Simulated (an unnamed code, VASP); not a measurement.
**Two plane-wave programs on Al3Cu2**

Contents of INCAR:

```
PREC = Accurate ; ENCUT = 520
EDIFF = 1E-7 ; ISMEAR = -1
SIGMA = 0.05 ; LREAL = F
LASPH = T ; NELM = 100
ALGO = Normal ; ISIF = 2
LWAVE = F ; LCHARG = F
GGA = PE ; NBANDS = 24
```

File KPOINTS:

```
Automatic mesh
0
Gamma
  8 8 6
```

The input POSCAR:

```
Al3Cu2
1.0
    4.1722063576      0.0000000000      0.0000000000
   -2.0861031788      3.6132366955      0.0000000000
    0.0000000000      0.0000000000      5.0907011820
Cu Al
2 3
Direct
    0.6666666667      0.3333333333      0.1604878700
    0.3333333333      0.6666666667      0.8395121300
    0.6666666667      0.3333333333      0.6500746500
    0.3333333333      0.6666666667      0.3499253500
    0.0000000000      0.0000000000      0.0000000000
```

The input input.yaml:

```yaml
crystal:
  lattice:
    - [4.1722063576, 0.0, 0.0]
    - [-2.0861031788, 3.6132366955, 0.0]
    - [0.0, 0.0, 5.090701182]
  atoms:
    - { symbol: Cu, position: [0.6666666667, 0.3333333333, 0.16048787] }
    - { symbol: Cu, position: [0.3333333333, 0.6666666667, 0.83951213] }
    - { symbol: Al, position: [0.6666666667, 0.3333333333, 0.65007465] }
    - { symbol: Al, position: [0.3333333333, 0.6666666667, 0.34992535] }
    - { symbol: Al, position: [0.0, 0.0, 0.0] }
hamiltonian:
  xc: pbe
  pseudopotentials: { kind: paw }
kpoints:
  mp_grid: { grid: [8, 8, 6] }
scf:
  occupations: { method: fermi_dirac, width: 0.05 }
output:
  forces: true
  stress: true
  eigenvalues: true
  write_density: true
  write_potential: true
  elf: true
  volumetric_format: npy
```

Change from the starting cell: volume scaled by 1.06.

Alike in both runs: task single point; functional PBE; k mesh 8 × 8 × 6; occupations fermi-dirac, width 0.05 eV; no spin polarisation.

|  | VASP | unnamed code |
| --- | --- | --- |
| version | VASP 6.6.1 | unnamed code |
| potentials or method | VASP PAW PBE potentials, release 64 (Cu, Al) | unnamed-code PAW |
| plane-wave cutoff (eV) | 520 | 420 |
| valence electrons in the cell | 31 | 47 |

|  | VASP | unnamed code | unnamed code less VASP |
| --- | --- | --- | --- |
| gap on the k mesh at the Fermi level (eV) | none | none | - |
| pressure (GPa) | -2.0 | -2.3 | -0.23 |
| largest component of the traceless stress (GPa) | 0.38 | 0.37 | -0.017 |
| rms of the force components (eV/Å) | 0.023 | 0.021 | -0.0016 |

Atom by atom the forces differ by 0.003 eV/Å (rms over components). A gap of «none» marks a metal or a gap that the smearing closes. The two sets of potentials don't hold the same shells in valence.

Cost of the runs:

|  | VASP | unnamed code |
| --- | --- | --- |
| wall time | not given | 3.5 s |
| run on | 1 core | 2 threads |
| processor | Intel Xeon 6975P-C (Granite Rapids) | Intel Xeon 6975P-C (Granite Rapids) |
| launch command | `mpirun -np 1 vasp_std > vasp.out` | `dft run input.yaml --threads 2 --pin off --max-ram 5120MiB --backend cpu --events-out ev --progress --plain --runs-dir out` |

Each time is that of a single run on a shared host, so it is rough. A time includes anything else that the run computed. The unnamed code was a development build.
